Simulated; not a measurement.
# Rb₃PbCl₅: gradients before and after relaxing the atoms

Start: a COD entry, atoms as given.

Space group Pnma (No. 62); a = 8.6350, b = 15.7311, c = 8.3887 Å.

```
site  Wyckoff  site symmetry       x       y       z
 Rb1       8d              1  0.2618  0.4544  0.9643
 Rb9       4c            .m.  0.9235  0.2500  0.8564
  Pb       4c            .m.  0.0705  0.2500  0.3566
Cl17       8d              1  0.3894  0.6220  0.1391
Cl25       8d              1  0.9511  0.3896  0.1772
Cl33       4c            .m.  0.2718  0.2500  0.9998
```

One atom of each set is listed.

The numbers come from a DFT calculation (PBE, plane waves and PAW, scalar-relativistic, 420 eV cutoff, Γ-centred 4×2×4 k-points, Fermi–Dirac smearing 0.02 eV).

The largest force at the start is 0.59 eV/Å. Relaxing the ions at fixed cell moves them by 0.207 Å at most (atom 35, Cl) and 0.089 Å rms.

```
site  moved (Å)                        first shell before                                    first shell after  V_zz before (10²¹ V/m²)  η before
 Rb1      0.019                       7 Cl at 3.21–3.57 Å                                  7 Cl at 3.20–3.58 Å                     3.03      0.96
 Rb9      0.038                       8 Cl at 3.16–3.48 Å                                  8 Cl at 3.22–3.46 Å                    -0.73      0.12
  Pb      0.025  6 Cl at 2.85–3.46 Å; also 2 Cl at 3.96 Å                                  6 Cl at 2.76–3.27 Å                     5.61      0.47
Cl17      0.100       1 Pb at 3.13 Å, 5 Rb at 3.16–3.37 Å                  1 Pb at 3.05 Å, 5 Rb at 3.20–3.36 Å                     4.33      0.23
Cl25      0.050       1 Pb at 2.85 Å; also 1 Rb at 3.29 Å                  1 Pb at 2.82 Å; also 1 Rb at 3.33 Å                     6.85      0.16
Cl33      0.207  2 Pb at 2.85–3.46 Å, 4 Rb at 3.23–3.26 Å  1 Pb at 2.76 Å; also 2 Rb at 3.25 Å, 1 Pb at 3.27 Å                     7.85      0.37
```

Q: What are V_zz and η after the relaxation?

A: 

| site | V_zz after | η after | change of V_zz |
| --- | --- | --- | --- |
| Rb1 | -2.96 | 0.95 | – |
| Rb9 | -0.68 | 0.53 | +0.05 |
| Pb | 4.39 | 0.22 | -1.22 |
| Cl17 | 4.02 | 0.25 | -0.31 |
| Cl25 | 6.45 | 0.16 | -0.40 |
| Cl33 | 7.47 | 0.47 | -0.38 |

The largest change of V_zz along a kept axis is on Pb, from 5.61 to 4.39. In per cent, |V_zz| changes by -6 on Rb, -22 on Pb, -7 to -5 on Cl (all sites that start above 0.5, bar those whose gradient vanishes or changes sign or whose main axis turns by over 40°). Where |V_zz| stays above 0.1 and the axes keep their order, η moves most on Rb9, from 0.12 to 0.53. On Pb V_xx and V_yy change places (or their axes turn by over 50°), so the two values of η hide a larger change. On Rb1 the largest principal value lies along another axis in the second run, so the two V_zz can't be compared directly.

Spin–orbit coupling is left out, which by the program's warning shifts gradients at and beside heavy atoms such as Pb by some per cent, and by up to a factor of two.

Time and hardware: of two timed runs behind this (inputs of 36 atoms), the shorter took 2.5 min of wall time and the longer 6 min, on 4 threads of Arm Neoverse V1. Launch command: `dft run input.yaml --threads 4 --pin off --max-ram 8192MiB --backend cpu --events-out ev --progress --plain --runs-dir out`. The hosts were shared, and the program was a development build.
